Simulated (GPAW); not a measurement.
Wanted: an ASE script for a GPAW 26.7.0 run.

* Task: single point
* Functional: B3LYP
* Potentials or basis: GPAW PAW data sets (gpaw-data 1.2.1)
* Cutoff: 600 eV
* Basis: pw
* k mesh: 5 × 5 × 5
* Occupations: fermi-dirac, width 0.05 eV
* Spin: no spin polarisation
* Maxiter: 60

The structure of SiC (Moissanite 3C) lies in SiC.cif:

```cif
data_SiC
_cell_length_a 4.35800000
_cell_length_b 4.35800000
_cell_length_c 4.35800000
_cell_angle_alpha 90.00000000
_cell_angle_beta 90.00000000
_cell_angle_gamma 90.00000000
_space_group_name_H-M_alt 'F-43m'
_space_group_name_Hall 'F -4 2 3'
_space_group_IT_number 216
loop_
_space_group_symop_operation_xyz
'x,y,z'
'y,-x,-z'
'-x,-y,z'
'-y,x,-z'
'x,-y,-z'
'y,x,z'
'-x,y,-z'
'-y,-x,z'
'z,x,y'
'-z,y,-x'
'z,-x,-y'
'-z,-y,x'
'-z,x,-y'
'z,y,x'
'-z,-x,y'
'z,-y,-x'
'y,z,x'
'-x,-z,y'
'-y,z,-x'
'x,-z,-y'
'-y,-z,x'
'x,z,y'
'y,-z,-x'
'-x,z,-y'
'x,y+1/2,z+1/2'
'y,-x+1/2,-z+1/2'
'-x,-y+1/2,z+1/2'
'-y,x+1/2,-z+1/2'
'x,-y+1/2,-z+1/2'
'y,x+1/2,z+1/2'
'-x,y+1/2,-z+1/2'
'-y,-x+1/2,z+1/2'
'z,x+1/2,y+1/2'
'-z,y+1/2,-x+1/2'
'z,-x+1/2,-y+1/2'
'-z,-y+1/2,x+1/2'
'-z,x+1/2,-y+1/2'
'z,y+1/2,x+1/2'
'-z,-x+1/2,y+1/2'
'z,-y+1/2,-x+1/2'
'y,z+1/2,x+1/2'
'-x,-z+1/2,y+1/2'
'-y,z+1/2,-x+1/2'
'x,-z+1/2,-y+1/2'
'-y,-z+1/2,x+1/2'
'x,z+1/2,y+1/2'
'y,-z+1/2,-x+1/2'
'-x,z+1/2,-y+1/2'
'x+1/2,y,z+1/2'
'y+1/2,-x,-z+1/2'
'-x+1/2,-y,z+1/2'
'-y+1/2,x,-z+1/2'
'x+1/2,-y,-z+1/2'
'y+1/2,x,z+1/2'
'-x+1/2,y,-z+1/2'
'-y+1/2,-x,z+1/2'
'z+1/2,x,y+1/2'
'-z+1/2,y,-x+1/2'
'z+1/2,-x,-y+1/2'
'-z+1/2,-y,x+1/2'
'-z+1/2,x,-y+1/2'
'z+1/2,y,x+1/2'
'-z+1/2,-x,y+1/2'
'z+1/2,-y,-x+1/2'
'y+1/2,z,x+1/2'
'-x+1/2,-z,y+1/2'
'-y+1/2,z,-x+1/2'
'x+1/2,-z,-y+1/2'
'-y+1/2,-z,x+1/2'
'x+1/2,z,y+1/2'
'y+1/2,-z,-x+1/2'
'-x+1/2,z,-y+1/2'
'x+1/2,y+1/2,z'
'y+1/2,-x+1/2,-z'
'-x+1/2,-y+1/2,z'
'-y+1/2,x+1/2,-z'
'x+1/2,-y+1/2,-z'
'y+1/2,x+1/2,z'
'-x+1/2,y+1/2,-z'
'-y+1/2,-x+1/2,z'
'z+1/2,x+1/2,y'
'-z+1/2,y+1/2,-x'
'z+1/2,-x+1/2,-y'
'-z+1/2,-y+1/2,x'
'-z+1/2,x+1/2,-y'
'z+1/2,y+1/2,x'
'-z+1/2,-x+1/2,y'
'z+1/2,-y+1/2,-x'
'y+1/2,z+1/2,x'
'-x+1/2,-z+1/2,y'
'-y+1/2,z+1/2,-x'
'x+1/2,-z+1/2,-y'
'-y+1/2,-z+1/2,x'
'x+1/2,z+1/2,y'
'y+1/2,-z+1/2,-x'
'-x+1/2,z+1/2,-y'
loop_
_atom_site_label
_atom_site_type_symbol
_atom_site_symmetry_multiplicity
_atom_site_Wyckoff_symbol
_atom_site_fract_x
_atom_site_fract_y
_atom_site_fract_z
_atom_site_occupancy
Si1 Si 4 a 0.0000000000 0.0000000000 0.0000000000 1
C1 C 4 c 0.2500000000 0.2500000000 0.2500000000 1
```

One way to write it, as run:

run.py

```python
import spglib
from ase import Atoms
from ase.dft.bandgap import bandgap
from ase.io import read, write
from gpaw import GPAW, PW

atoms = read('SiC.cif')
cell, positions, numbers = spglib.find_primitive(
    (atoms.cell[:], atoms.get_scaled_positions(), atoms.numbers), symprec=1e-4)
atoms = Atoms(numbers, cell=cell, scaled_positions=positions, pbc=True)

calc = GPAW(mode=PW(600),
            xc='B3LYP',
            kpts={'size': (5, 5, 5), 'gamma': True},
            occupations={'name': 'fermi-dirac', 'width': 0.05},
            nbands=9,
            convergence={'density': 1e-05, 'energy': 1e-05},
            maxiter=60,
            txt='gpaw.txt')
atoms.calc = calc
energy = atoms.get_potential_energy()
calc.write('gs.gpw')
write('result.traj', atoms)
print(f'Energy: {energy:.6f} eV')
print('Fermi level:', round(calc.get_fermi_level(), 4), 'eV')
print(f'Gap: {bandgap(calc)[0]:.4f} eV, direct: {bandgap(calc, direct=True)[0]:.4f} eV')
```

Potentials or basis: GPAW PAW data sets (gpaw-data 1.2.1), pw.

The run is started by

```console
$ OMP_NUM_THREADS=1 python run.py
```

Results of the run:

The band gap on the k mesh is 3.47 eV, indirect (least direct gap 6.63 eV).

Caveat: the k mesh is coarse (spacing up to 0.50 Å⁻¹), so the values aren't converged, least of all with exact exchange; an odd mesh through Γ misses points on the zone boundary, where band edges often lie.

It took 8.9 min on 1 thread of Intel(R) Xeon(R) 6975P-C (Granite Rapids), on a shared host, peak memory 0.22 GiB.
